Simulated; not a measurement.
## NbRh: equation of state with r2SCAN

The system is NbRh.

```
CELL_PARAMETERS angstrom
4.51000 0.00000 0.00000
0.00000 2.81300 0.00000
0.00000 0.00000 4.80800
ATOMIC_POSITIONS crystal
Rh 0.75000 0.50000 0.32800
Rh 0.25000 0.50000 0.67200
Nb 0.75000 0.00000 0.81800
Nb 0.25000 0.00000 0.18200
```

* Program: an electronic-structure code
* Task: equation of state
* Functional: r2SCAN
* Potentials or basis: built-in PAW
* Cutoff: 500 eV
* Density cutoff: 2000 eV
* k mesh: 6 × 9 × 6
* Occupations: fermi-dirac, width 0.05 eV
* Spin: no spin polarisation

| Quantity | Value |
| --- | --- |
| Equilibrium volume | 15.65 Å³/atom |
| Bulk modulus at fixed shape and positions | 234 GPa |
| Pressure derivative of the bulk modulus | 4.4 |

Energy against volume, from the lowest point:
| volume (Å³/atom) | energy (meV/atom) |
| --- | --- |
| 14.334 | 94.29 |
| 14.639 | 53.42 |
| 14.944 | 24.89 |
| 15.249 | 7.45 |
| 15.554 | 0.00 |
| 15.859 | 1.56 |
| 16.164 | 11.21 |

All runs of the series together: 82 s on 2 threads of Arm Neoverse V2, on a shared host.

Caveat: the cell was scaled at fixed shape and fractional positions, which overstates the stiffness of a crystal with free parameters, most of all of layers and chains; the PAW data sets were made with another functional, which shifts forces and pressure a little.
